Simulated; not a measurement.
The calculation used DFT PBE, scalar-relativistic, plane waves, PAW. Cutoff 420 eV, Γ-centred meshes of about 0.25 Å⁻¹ or finer for metals and 0.3 Å⁻¹ for insulators (2π included), Gaussian smearing. No spin polarisation. Cell and atoms relax within the symmetry of the start, first on a coarse mesh.

One candidate of a structure search for BeTe was a cell proposed by chemical analogy (P4_2/mnm), with a guessed size:

```
Be Te
1.0
     6.95000    0.00000    0.00000
     0.00000    6.95000    0.00000
     0.00000    0.00000    4.00000
Be Te
4 4
Direct
  0.16400 0.16400 0.50000
  0.66400 0.33600 0.00000
  0.33600 0.66400 0.00000
  0.83600 0.83600 0.50000
  0.31000 0.31000 0.00000
  0.81000 0.19000 0.50000
  0.19000 0.81000 0.50000
  0.69000 0.69000 0.00000
```

Problem. Where does the relaxation end?

Solution. It goes from P4_2/mnm at 24.2 Å³/atom to P4_2/mnm at 23.9 Å³/atom. Conventional cell: a = 6.899 Å, c = 4.014 Å. Around Be lie 4 Te at 2.43–2.48 Å; around Te lie 4 Be at 2.43–2.48 Å.

```
Be Te
1.0
     6.89889    0.00000    0.00000
     0.00000    6.89889    0.00000
     0.00000    0.00000    4.01396
Be Te
4 4
Direct
  0.16993 0.16993 0.50000
  0.66993 0.33007 0.00000
  0.33007 0.66993 0.00000
  0.83007 0.83007 0.50000
  0.31090 0.31090 0.00000
  0.81090 0.18910 0.50000
  0.18910 0.81090 0.50000
  0.68910 0.68910 0.00000
```

Problem. How far does this end lie above the lowest BeTe cell of the search, and what is that cell?

Solution. It lies 62 meV/atom above the lowest cell, into which a cell as deposited in COD also relaxes. That cell is of the zinc blende type. Space group F-43m (No. 216), cubic, a = 5.664 Å. Be is surrounded by 4 Te at 2.45 Å; around Te lie 4 Be at 2.45 Å. Counting Te atoms around Be (those within 1.25 times the shortest such distance or 1.15 times the sum of covalent radii), the guess's end and the lowest cell both have Be 4. The lowest cell has 22.7 Å³/atom and a gap of 2.03 eV on its mesh, against a gap of 2.07 eV for the guess's end.

These runs have no spin–orbit coupling, which can matter for Te. Kohn–Sham gaps at this level usually fall short of measured ones. The missing spin–orbit coupling can work the other way here. The guess's end is held by its symmetry and can be a saddle point. Forms with larger cells weren't tried and may lie lower. Some types were kept out of the candidates beforehand, so the set may lack a known form.

Cost: 4 of the runs behind this (PBE cell relaxation; inputs of 2 to 8 atoms) needed 5 to 49 s of wall time each, on one thread of Intel Xeon 6975P-C (Granite Rapids). Launch command: `dft run input.yaml --threads 1 --pin off --max-ram 2560MiB --backend cpu --events-out ev --progress --plain --runs-dir out`. The hosts were shared, so the times are rough. The program was a development build.
